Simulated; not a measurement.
The system is GdSi2Rh2.

```
CELL_PARAMETERS angstrom
-2.02712 2.02712 5.00637
2.02712 -2.02712 5.00637
2.02712 2.02712 -5.00637
ATOMIC_POSITIONS crystal
Gd 0.00000 0.00000 0.00000
Rh 0.25000 0.75000 0.50000
Rh 0.75000 0.25000 0.50000
Si 0.37687 0.37687 0.00000
Si 0.62313 0.62313 0.00000
```

The cell is a database's computed one.

Base run:

| Property | Result |
| --- | --- |
| Program | unnamed code |
| Functional | PBE |
| Potentials or basis | built-in PAW |
| Cutoff | 420 eV (not typed: the program's choice for these potentials) |
| k mesh | 9 × 9 × 9 |
| Occupations | gaussian, width 0.015 eV |
| Spin | collinear spin, ferromagnetic start |
| Starting moments | [7.0, 0.6, 0.6, 0.0, 0.0] μB |

Its results: band gap on the k mesh none (metal or under the smearing width); pressure 2.3 GPa; net moment 7.16 μB per cell; site moments Gd +6.99; Rh +0.03; Si -0.00 μB; largest force 0.155 eV/Å.

Question: The run is repeated on the same cell with these changes: functional from PBE to LDA; occupations from gaussian, width 0.015 eV to fermi-dirac, width 0.05 eV. What comes out?

Answer: Band gap on the k mesh none (metal or under the smearing width); pressure -6.9 GPa; net moment 7.10 μB per cell; site moments Gd +6.96; Rh +0.02; Si -0.00 μB; largest force 0.219 eV/Å.

Caveats: spin-orbit coupling is left out, which moves the levels of the heavy elements; without U or exact exchange the f levels are misplaced, which can close gaps and shift moments and volumes; the PAW data sets come from PBE, with cores solved anew for the run's functional, which leaves a small shift of forces and pressure (some runs).

Wall times with 5 atoms in the input: PBE single point, 15 s on 2 threads of Intel Xeon 6975P-C (Granite Rapids); LDA band structure, 27 s on 2 threads of Intel Xeon Platinum 8488C (Sapphire Rapids). Launch command: `dft run input.yaml --threads 2 --pin off --max-ram 5632MiB --backend cpu --events-out ev --progress --plain --runs-dir out`. The times give a sense of scale, and aren't a controlled comparison. The hosts were shared with other jobs. The program was a development build.
